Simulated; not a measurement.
# Strain response of Cu₃Pt

All numbers below come from DFT PBEsol, scalar-relativistic, plane waves, PAW. Run with 420 eV cutoff, 14×14×14 k-mesh, Gaussian smearing of 0.10 eV, no spin polarisation.

Reference structure (relaxed):

```xyz
4
Lattice="3.6665 0.0000 0.0000 0.0000 3.6665 0.0000 0.0000 0.0000 3.6665" Properties=species:S:1:pos:R:3 pbc="T T T"
Cu    0.0000    1.8332    1.8332
Cu    1.8332    0.0000    1.8332
Cu    1.8332    1.8332    0.0000
Pt    0.0000    0.0000    0.0000
```

Deformation: uniaxial strain along c, with the lengths of a and b and the atoms relaxed and the angles held, all within the symmetry that the strain leaves. Energies are extrapolated to zero smearing. Stress is positive in compression, on the Cartesian axes of the cell above.

Spin–orbit coupling is left out, which can shift energies with elements as heavy as these.

| strain (%) | ΔE (meV/atom) | a (Å) | b (Å) | c (Å) | σxx (GPa) | σyy (GPa) | σzz (GPa) |
| --- | --- | --- | --- | --- | --- | --- | --- |
| -6.0 | 11.9 | 3.771 | 3.771 | 3.447 | 0.00 | 0.00 | 4.41 |
| -4.0 | 5.7 | 3.734 | 3.734 | 3.520 | -0.01 | -0.01 | 3.30 |
| -2.0 | 1.5 | 3.699 | 3.699 | 3.593 | 0.00 | 0.00 | 1.83 |
| +0.0 | 0.0 | 3.667 | 3.667 | 3.667 | 0.08 | 0.08 | 0.08 |
| +2.0 | 1.5 | 3.638 | 3.638 | 3.740 | 0.01 | 0.01 | -2.01 |
| +4.0 | 6.3 | 3.611 | 3.611 | 3.813 | 0.00 | 0.00 | -4.39 |
| +6.0 | 14.7 | 3.587 | 3.587 | 3.886 | 0.01 | 0.01 | -7.06 |

Wall time of the runs with 4 atoms in the input, where recorded: PBEsol single point, 16 s on one thread of Arm Neoverse V1; PBEsol cell relaxation (6 runs), 2.1 to 3.5 min each on one thread of Arm Neoverse V2. The times give a sense of scale, and aren't a controlled comparison. The hosts were shared, and the program was a development build.
